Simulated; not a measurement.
TlFeSe2 (I-4m2), DFT, LDA, PAW with the program's default frozen-core files, scalar-relativistic.

Command: `dft run input.yaml --threads 2 --pin off --max-ram 6144MiB --backend cpu --events-out ev --progress --plain --runs-dir out`

```yaml
crystal:
  lattice:
    - [-1.886803, 1.886803, 7.141869]
    - [1.886803, -1.886803, 7.141869]
    - [1.886803, 1.886803, -7.141869]
  atoms:
    - { symbol: Tl, position: [0.0, 0.0, 0.0] }
    - { symbol: Fe, position: [0.25, 0.75, 0.5], spin: 2.05 }
    - { symbol: Se, position: [0.647909, 0.647909, 0.0] }
    - { symbol: Se, position: [0.352091, 0.352091, 0.0] }
magnetization:
  spin_polarized: true
  initial_magnetization: 2.05
  spin_locking: { lock_magnetization: hard }
kpoints:
  mp_grid: { grid: [9, 9, 9] }
scf:
  occupations: { method: fixed }
  max_iter: 50
  lower_state_search: "off"
hamiltonian:
  xc: lda
  pseudopotentials: { kind: paw }
output:
  forces: true
  stress: true
  eigenvalues: true
```

How does this run end?

The input was rejected before any iteration. Fixed occupations need whole electron counts in each spin channel, which a fractional held moment doesn't give.
```
Error: inconsistent input (scf.occupations.method, magnetization.initial_magnetization): a σ = 0 step fill (method: fixed, or a smearing width below the step floor) with lock_magnetization: hard fills the spin channels independently at N_up = (N_el + M)/2 = 31.525 and N_down = (N_el − M)/2 = 29.475 (N_el = 61, M = 2.05) — both must be integers for a σ = 0 step fill; set magnetization.initial_magnetization to an odd integer, or use a smearing method with a finite width, such as fermi_dirac
```

Time and hardware: the run behind this (4 atoms in its input) lasted 0.13 s of wall time on 2 threads of Arm Neoverse V2, with a peak memory of 0.093 GiB. The host was shared, and the program was a development build.
